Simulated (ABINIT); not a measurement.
Crystal: AlP.

```
CELL_PARAMETERS angstrom
0.00000 2.72550 2.72550
2.72550 0.00000 2.72550
2.72550 2.72550 0.00000
ATOMIC_POSITIONS crystal
P 0.75000 0.75000 0.75000
Al 0.00000 0.00000 0.00000
```

Program: ABINIT 10.8.3 (patched build). Alike in all runs: no spin polarisation; cell as given.

**Question.** Order these runs on this cell by their band gap on the k mesh, lowest first.
A. level LDA; potentials or basis JTH PAW LDA v2.0; k mesh 8 × 8 × 8; cutoff (eV) 544; smearing fermi-dirac 0.05 eV; fine-grid cutoff 1088.46 eV
B. level r2SCAN; potentials or basis JTH PAW PBE v2.0; k mesh 8 × 8 × 8; cutoff (eV) 653; smearing fermi-dirac 0.05 eV; fine-grid cutoff 1251.72 eV
C. level PBE0; potentials or basis SPMS NC PBE v1.0; k mesh 6 × 6 × 6; cutoff (eV) 381; smearing fixed; most SCF steps 60
D. level TB-mBJ; potentials or basis JTH PAW LDA v2.0; k mesh 8 × 8 × 8; cutoff (eV) 653; smearing fermi-dirac 0.05 eV; fine-grid cutoff 1251.72 eV

**Answer.** A (1.44 eV), B (1.92 eV), D (2.38 eV), C (2.94 eV).

Caveats: the constant c of TB-mBJ comes from the pseudo density here, which moves gaps by up to 0.3 eV between sets of potentials (some runs).

A k mesh can miss the band edges.

Runs at the PBE level aren't shown here.

Wall times with 2 atoms in the input: LDA band structure, 27 s on one thread; r2SCAN band structure, 2.8 min on one thread; TB-mBJ band structure, 3.7 min on one thread; PBE0 single point, 4.5 min on 8 MPI ranks. They ran on Arm Neoverse V2 or Intel Xeon 6975P-C (Granite Rapids). The times give a sense of scale, and aren't a controlled comparison. The hosts were shared with other jobs, which can slow a run.
